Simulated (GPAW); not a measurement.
BN:

```
CELL_PARAMETERS angstrom
0.00000 1.81300 1.81300
1.81300 0.00000 1.81300
1.81300 1.81300 0.00000
ATOMIC_POSITIONS crystal
N 0.25000 0.25000 0.25000
B 0.00000 0.00000 0.00000
```

The cell is a database's computed one.

* Program: GPAW 26.7.0
* Task: relaxation of cell and atoms
* Functional: RPBE
* Dispersion: D4
* Potentials or basis: the program's PAW data sets (release 1.2.1) made for this functional
* Cutoff: 800 eV
* Basis: pw
* k mesh: 13 × 13 × 13
* Occupations: fermi-dirac, width 0.05 eV
* Spin: no spin polarisation

At the start: pressure -10.7 GPa; volume 5.96 Å³/atom.

Q: How do energy, volume and symmetry change on relaxing?

A: Over 3 steps the energy falls by 4.3 meV/atom and the volume is 5.79 Å³/atom (-2.9 %); space group F-43m (No. 216, to 0.05 Å).

Step by step:
```csv
step,energy change (eV),largest force (eV/Å),pressure (GPa),volume (Å³)
1,0.0000,0.0000,-10.74,11.92
2,-0.0050,0.0000,-7.62,11.82
3,-0.0086,0.0000,0.23,11.58
```

Final structure:
```cif
data_structure
_symmetry_space_group_name_H-M 'P 1'
_symmetry_Int_Tables_number 1
_cell_length_a 2.5394
_cell_length_b 2.5394
_cell_length_c 2.5394
_cell_angle_alpha 60.000
_cell_angle_beta 60.000
_cell_angle_gamma 60.000
_cell_volume 11.58
loop_
_atom_site_label
_atom_site_type_symbol
_atom_site_fract_x
_atom_site_fract_y
_atom_site_fract_z
_atom_site_occupancy
N1 N 0.25000 0.25000 0.25000 1
B1 B 0.00000 0.00000 0.00000 1
```

Caveat: the real-space grid changes only in steps as the cell moves.

Run time: the RPBE+D4 cell relaxation behind this (2 atoms in its input) needed 84 s of wall time on one thread of Arm Neoverse V2. The host was shared with other jobs.
